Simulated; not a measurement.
# ZrS2 (P-3m1): settings compared

One crystal, ZrS2, is run at these levels: HSE03, PBE0, PBE; tasks: band structure.

Everything below comes from runs of the program. Logs are shortened: lines on timing, memory, paths and dates and some standing lists are left out, and cuts for length are marked.

**Experimental background.**

From “Stress-Tuned Optical Transitions in Layered 1T-MX2 (M= Hf, Zr, Sn; X= S, Se) Crystals”, 2022, arxiv:2210.12074, for a bulk crystal of ZrS2: band gap 1.68 eV (indirect).

The runs below are set against these values where they give the same quantity.

## 1. Starting point

The structure is trigonal, space group P-3m1 (No. 164). Conventional cell: a = 3.691 Å, b = 3.691 Å, c = 6.041 Å, α = 90.00°, β = 90.00°, γ = 120.00°. Around Zr (site symmetry -3m) lie 6 S at 2.57 Å. S (site symmetry 3m) is surrounded by 3 Zr at 2.57 Å.

The cell is a database's computed one.

## 2. Band structure, HSE03

The input, input.yaml:

```yaml
crystal:
  lattice:
    - [3.6913825498, 0.0, 0.0]
    - [-1.8456912749, 3.1968310632, 0.0]
    - [0.0, 0.0, 6.04107701]
  atoms:
    - { symbol: Zr, position: [0.0, 0.0, 0.0] }
    - { symbol: S, position: [0.3333333333, 0.6666666667, 0.23790997] }
    - { symbol: S, position: [0.6666666667, 0.3333333333, 0.76209003] }
hamiltonian:
  xc: { exchange: pbe, correlation: pbe, exx: { coeff: 0.25, omega: 0.3 } }
  pseudopotentials: { kind: paw }
kpoints:
  mp_grid: { grid: [4, 4, 3] }
  band_path:
    path:
      - [[0.0, 0.0, 0.0], [0.5, 0.0, 0.0], [0.3333333333, 0.3333333333, 0.0], [0.0, 0.0, 0.0], [0.0, 0.0, 0.5], [0.5, 0.0, 0.5], [0.3333333333, 0.3333333333, 0.5], [0.0, 0.0, 0.5]]
      - [[0.5, 0.0, 0.5], [0.5, 0.0, 0.0]]
      - [[0.3333333333, 0.3333333333, 0.0], [0.3333333333, 0.3333333333, 0.5]]
    npoints: 4
scf:
  occupations: { method: fermi_dirac, width: 0.05 }
  n_extra_bands: 7
output:
  forces: true
  stress: true
  eigenvalues: true
  fatbands: false
```

Potentials or basis: built-in PAW.

Command:

```
dft run input.yaml --threads 2 --pin off --max-ram 5632MiB --backend cpu --events-out ev --progress --plain --runs-dir out
```

What it wrote:

```text
Warning: output.stress: scf.convergence.dr2_threshold = 1e-7 eV (the SCF's general default) is looser than the 3e-10 eV advised for a printed stress (1e-10 eV for each atom of the cell: 3). What an SCF threshold leaves in a stress goes as its square root, and in the free energy as the threshold itself, and one threshold admits the most on a small cell: of the crystals measured, under no hybrid functional and no lock of the moments, on runs that ended without the residual-converged pass, on stresses that held no estimate of that error, the worst erred by over 100 MPa in a component at 1e-7 eV an atom and by under 5 at 1e-10. Set scf.convergence.dr2_threshold to 3e-10 eV or tighter. The threshold is an SCF's pass mark: one that does not reach it within its budget of iterations ends unconverged, or closes short of it on a stop that the run arms, and scf.convergence.dr2_threshold's page says what that costs each kind of run
Warning: output.stress: scf.exx.energy_threshold = 1e-6 eV is looser than the 3e-8 eV advised for a stress under a hybrid functional (1e-8 eV for each atom of the cell: 3). Every SCF of the exchange loop can meet its threshold on dr2 while the loop round them stops early: no threshold on dr2 bounds what that leaves in the stress. Set scf.exx.energy_threshold to 3e-8 eV or tighter. The threshold is the loop's pass mark: a loop that does not reach it within its budget of cycles ends unconverged, and scf.exx.energy_threshold's page has the law
Warning: RAYON_NUM_THREADS=2 ignored (pool sized by the plan → 2); use --threads N
scf.n_extra_bands = 7 over 12 filled bands (N_el = 24.0): the run solves 19 bands
Engine: dft, x86_64-unknown-linux-gnu
Pseudopotentials: kind: paw
Pseudopotential: Zr, paw, valence charge 12, recommended cutoff 420 eV (normal), Zr.paw
Pseudopotential: S, paw, valence charge 6, recommended cutoff 420 eV (normal), S.paw
Functional definition: unnamed
  parameter a_1 = 0.25
  parameter omega_1 = 0.3/angstrom
  exchange = pbe_x + (-a_1)*pbe_x_sr(omega_1) + a_1*exact_x_sr(omega_1)
  correlation = pbe_c
Crystal: 3 atoms, lattice volume = 71.289 Å³
Basis set: ecut = 420 eV, 1389 PW (Γ), exchange–correlation on 50×50×90 points (8 copies of the dense FFT grid, shifted against one another)
Bands: 19, of which v1, the nominal top of the filled ones, is band 12 counted from 1 (11 counted from 0)
Symmetry: 12 space group operations
Space group: P-3m1 (ITA 164), of the structure as read, at distance tolerance 4.1e-5 Å
k-points: 9 of 48
Non-local potential: Zr, projectors of the file, l = 0: 3, l = 1: 2, l = 2: 2, l = 3: 2
Non-local potential: S, projectors of the file, l = 0: 2, l = 1: 2, l = 2: 2
PAW form: soft (Blöchl's): semilocal exchange-correlation on the pseudo side does not see the compensation charge
PAW frozen core: Zr, regenerated for the run's functional, and the local potential with it (the file was generated under x = pbe(κ = 0.804, μ = 0.2195149727645171), c = pbe(β = 0.06672455060314922))
PAW frozen core: S, regenerated for the run's functional, and the local potential with it (the file was generated under x = pbe(κ = 0.804, μ = 0.2195149727645171), c = pbe(β = 0.06672455060314922))
PAW one-centre angular grid: Zr, 590 points (default); XC on 64 Gauss nodes
PAW one-centre angular grid: S, 110 points (default); XC on 64 Gauss nodes
[... 29 lines left out ...]
Frozen-core exchange: fock
SCF iter   1: F=—  HF=-5996.192779 eV  |F-HF|=—  |Δ(HF+E_count)|=         —  Δρ=2.85e-5  dr2=3.87e-7  ethr=1.52e-7  ⟨swp⟩=5.8  Hψ=492  notcnv=0
preconditioner: auto → none  [insulator: Δε(μ)=1.735 eV  Ē_g=10.614 eV  σ=0.050 eV  W_gap=1.00  n_scr=22 (ndim 8)  ℏωp=17.6 eV  f_vac=0.031  D(μ)=0.00/eV (n_scr^D=0)]
SCF iter   2: F=—  HF=-5996.192778 eV  |F-HF|=—  |Δ(HF+E_count)|=   6.01e-8  Δρ=1.18e-5  dr2=5.11e-8  ethr=1.32e-9  ⟨swp⟩=3.0  Hψ=346  notcnv=0
SCF iter   3: F=—  HF=-5996.192779 eV  |F-HF|=—  |Δ(HF+E_count)|=   9.76e-8  Δρ=2.60e-6  dr2=4.45e-9  ethr=1.56e-10  ⟨swp⟩=3.6  Hψ=364  notcnv=0  defer=4
SCF iter   4: F=-5996.192779 eV  HF=-5996.192779 eV  |F-HF|=9.37e-11  |Δ(HF+E_count)|=  5.13e-10  Δρ=4.05e-7  dr2=2.13e-10  ethr=1.41e-11  ⟨swp⟩=3.3  Hψ=380  notcnv=0  defer=1
SCF 3 converged in 4 iterations: F = -5996.192779 eV  dr2 = 2.13e-10
  Residual-converged pass: ⟨swp⟩=3.0  Hψ=383  notcnv=0  max |occ|·‖R‖ = 5.1e-7 eV (tolerance 5.4e-7 eV)  dr2=2.20e-10  dr2_onsite=2.70e-12  max |Δocc| = 1.3e-15
hybrid outer 2: dexx = +1.234e-7 eV, tail = 2.44e-9 eV, Δε = 1.17e-3 eV (about 2.09e-5 eV left of the loop's levels), ΔF = 1.62e-3 eV/Å (tail 2.13e-4)
NSCF: frozen V_eff on 39 k-points
hybrid SCF converged: 2 outer / 11 inner (+4 warm-up), last move |dexx| = 1.23e-7 eV, tail = 2.44e-9 eV
Stability not checked: this state was not tested for a lower state beside it, because the functional holds exact exchange (a hybrid, or Hartree-Fock), whose exchange loop this test does not read (fock_operator; see scf.lower_state_search)
Free energy (F): -5996.192779 eV
Frozen-core exchange: fock
Harris-Foulkes:  -5996.192779 eV  (|F-HF|=9.37e-11)
Internal energy: -5996.192779 eV  (E = F + TS)
E sigma→0 (E₀):  -5996.192779 eV
Fermi energy:    6.814149 eV
--- Per-component energies (eV) ---
  E_band       = -214.134322
  E_kinetic    = 544.891668
  E_local      = -1378.275861  (includes V_loc(G=0)·N_el)
  E_nonlocal   = 132.904274
  E_hartree    = 486.473404
  E_xc         = -290.939950
  E_vxc        = -297.256677  (∫ρ·V_xc dr)
  E_exx        = -50.024924  (= α·E_x^exact, valence–valence)
  E_paw        = -4172.359461  (= ΣΔE_a)
  E_vpaw       = -89.295273  (= ΣTr[D̂ρ^β])
  E_aug_tail   = 0.000026  (compensation charges beyond the density's cutoff)
  E_ewald      = -1268.283280
  E_core_change = -0.578676  (= ΣΔE_core)
  E_smearing   = -0.000000  (= −TS)
  E_closure    = 0.000000  (closes the sum)
  Σ components = -5996.192779   (vs F -5996.192779, Δ=1.82e-12)
--- Forces (eV/Å), atoms counted from 1 ---
  atom   1  Zr     0.00000000     0.00000000     0.00000000
  atom   2  S     -0.00000000    -0.00000000    -0.16433422
  atom   3  S     -0.00000000     0.00000000     0.16433422
  max |Σ_I F_I| component: 2.78e-17 eV/Å
--- Stress (GPa, compression-positive) ---
       -0.490644       0.000000       0.000000
        0.000000      -0.490644       0.000000
       -0.000000       0.000000      -0.223184
  P = ⅓ Tr σ = -0.4015 GPa (-4.015 kbar)
--- Band table (eV; the first three rows and the last of 9) ---
  k-point 0: bands = ["-46.2771", "-22.9608", "-22.7838", "-22.7838", "-7.8089", "-6.2541", "1.4474", "2.9807", "2.9807", "5.9122", "5.9122", "5.9789", "8.2998", "8.2998", "9.2245", "11.8184", "11.8184", "12.5921", "12.6252"]
  k-point 1: bands = ["-46.2771", "-22.9611", "-22.7838", "-22.7838", "-7.6669", "-6.4788", "2.0990", "3.0033", "3.0033", "4.8172", "5.8353", "5.8353", "8.2788", "8.2788", "9.5024", "12.0477", "12.0477", "12.8812", "13.7847"]
  k-point 2: bands = ["-46.2669", "-22.9366", "-22.9248", "-22.8158", "-7.2034", "-6.3927", "2.2055", "2.6845", "3.2745", "3.4088", "4.9700", "5.6436", "8.1685", "9.5013", "9.8514", "11.6254", "11.8809", "14.3055", "15.1607"]
  k-point 8: bands = ["-46.2567", "-23.0194", "-22.9087", "-22.8948", "-6.5696", "-6.4532", "2.0367", "2.3328", "3.2978", "3.6978", "3.9791", "4.7604", "8.8987", "9.3631", "10.2177", "11.5915", "12.6651", "14.7134", "15.3288"]
```

bands.tsv:

```text
# k_distance	band_0	band_1	band_2	band_3	band_4	band_5	band_6	band_7	band_8	band_9	band_10	band_11	band_12	band_13	band_14	band_15	band_16	band_17	band_18
# fermi_ev = 6.814151
# lock_threshold_ev = 1e-6
[... 55 lines left out ...]
6.669783	-53.068313	-29.798782	-29.798782	-29.704300	-13.246017	-13.246017	-4.426928	-4.426928	-4.292605	-2.814270	-2.814270	-2.600508	2.196342	3.058595	3.058595	5.244841	5.244841	8.110503	9.281737
6.799793	-53.068314	-29.798764	-29.798764	-29.704332	-13.246902	-13.246902	-4.474452	-4.474452	-4.183931	-2.763572	-2.728728	-2.728728	2.238772	2.974386	2.974386	5.432304	5.432304	8.216277	8.874067
6.929802	-53.068316	-29.798756	-29.798756	-29.704350	-13.247269	-13.247269	-4.492959	-4.492959	-4.131618	-2.837914	-2.694256	-2.694256	2.255989	2.941215	2.941215	5.515225	5.515225	8.249949	8.706114
```

Run time: 5.1 min. Hardware: 2 threads of Intel Xeon at 2.50GHz (Skylake/Cascade Lake), shared host; peak memory 0.87 GiB.

Results:

```yaml
Free_energy: -5996.1928 eV
Pressure: -0.4 GPa
Largest_force: 0.164 eV/Å
Band_gap_on_the_k_mesh: 1.73 eV, indirect (least direct gap 2.32 eV)
Band_gap_along_the_path: 1.63 eV, indirect (least direct gap 2.32 eV)
```

Forces on the atoms (eV/Å):
```
Zr   0.000  0.000  0.000
S    0.000  0.000 -0.164
S    0.000  0.000  0.164
```

Stress tensor (GPa, compression positive):
```
-0.49  0.00  0.00
 0.00 -0.49  0.00
 0.00  0.00 -0.22
```

Levels at the corners of the path, in eV from the valence-band top:
```
point  band 9  band 10  band 11  band 12  band 13  band 14  band 15  band 16
    Γ   -3.05    -0.12    -0.12    -0.05     2.27     2.27     3.20     5.79
    M   -2.69    -2.52    -1.81    -1.32     1.79     4.09     4.36     6.55
    K   -3.57    -2.16    -2.16    -1.61     2.92     3.98     3.98     5.78
    Γ   -3.05    -0.12    -0.12    -0.05     2.27     2.27     3.20     5.79
    A   -3.02    -1.67    -0.22    -0.22     2.24     2.24     3.52     6.10
    L   -2.81    -2.38    -1.12    -0.89     1.63     4.07     4.36     6.13
    H   -3.35    -2.05    -1.91    -1.91     3.04     3.73     3.73     6.30
    A   -3.02    -1.67    -0.22    -0.22     2.24     2.24     3.52     6.10
    L   -2.81    -2.38    -1.12    -0.89     1.63     4.07     4.36     6.13
    M   -2.69    -2.52    -1.81    -1.32     1.79     4.09     4.36     6.55
    K   -3.57    -2.16    -2.16    -1.61     2.92     3.98     3.98     5.78
    H   -3.35    -2.05    -1.91    -1.91     3.04     3.73     3.73     6.30
```

Caveat: the k mesh is coarse (spacing up to 0.49 Å⁻¹), so the values aren't converged, least of all with exact exchange; the k mesh misses the band edges, so the gap on the mesh is wider than the one along the path; the PAW data sets come from PBE, with cores solved anew for the run's functional, which leaves a small shift of forces and pressure; the thresholds are loose for stress.

## 3. Band structure, PBE0

Edit input.yaml of step 2 so:

```diff
@@ -10,3 +10,3 @@
 hamiltonian:
-  xc: { exchange: pbe, correlation: pbe, exx: { coeff: 0.25, omega: 0.3 } }
+  xc: pbe0
   pseudopotentials: { kind: paw }
```

Potentials or basis: built-in PAW.

Command:

```
dft run input.yaml --threads 2 --pin off --max-ram 5632MiB --backend cpu --events-out ev --progress --plain --runs-dir out
```

Run time: 5.1 min. Hardware: 2 threads of Intel Xeon at 2.50GHz (Skylake/Cascade Lake), shared host; peak memory 0.88 GiB.

It converged, with:

| Property | Result |
| --- | --- |
| Free energy | -5996.3520 eV |
| Pressure | -0.6 GPa |
| Largest force | 0.178 eV/Å |
| Band gap on the k mesh | 2.62 eV, indirect (least direct gap 3.22 eV) |
| Band gap along the path | 2.51 eV, indirect (least direct gap 3.22 eV) |

Forces on the atoms (eV/Å):
```
Zr   0.000  0.000  0.000
S    0.000  0.000 -0.178
S    0.000  0.000  0.178
```

Stress tensor (GPa, compression positive):
```
-0.66  0.00  0.00
 0.00 -0.66  0.00
 0.00  0.00 -0.34
```

Levels at the corners of the path, in eV from the valence-band top:
| point | band 10 | band 11 | band 12 | band 13 | band 14 | band 15 |
| --- | --- | --- | --- | --- | --- | --- |
| Γ | -0.12 | -0.12 | -0.06 | 3.16 | 3.16 | 4.11 |
| M | -2.63 | -1.89 | -1.38 | 2.68 | 5.02 | 5.30 |
| K | -2.24 | -2.24 | -1.70 | 3.81 | 4.92 | 4.92 |
| Γ | -0.12 | -0.12 | -0.06 | 3.16 | 3.16 | 4.11 |
| A | -1.75 | -0.23 | -0.23 | 3.13 | 3.13 | 4.46 |
| L | -2.49 | -1.17 | -0.92 | 2.51 | 5.00 | 5.31 |
| H | -2.16 | -1.98 | -1.98 | 3.94 | 4.66 | 4.66 |
| A | -1.75 | -0.23 | -0.23 | 3.13 | 3.13 | 4.46 |
| L | -2.49 | -1.17 | -0.92 | 2.51 | 5.00 | 5.31 |
| M | -2.63 | -1.89 | -1.38 | 2.68 | 5.02 | 5.30 |
| K | -2.24 | -2.24 | -1.70 | 3.81 | 4.92 | 4.92 |
| H | -2.16 | -1.98 | -1.98 | 3.94 | 4.66 | 4.66 |

Caveat: the k mesh is coarse (spacing up to 0.49 Å⁻¹), so the values aren't converged, least of all with exact exchange; the k mesh misses the band edges, so the gap on the mesh is wider than the one along the path; this functional lacks dispersion, which binds the layers, so the pressure and a relaxed spacing across them are unreliable; the PAW data sets come from PBE, with cores solved anew for the run's functional, which leaves a small shift of forces and pressure; the thresholds are loose for stress.

(Continued in part 2 of 2.)
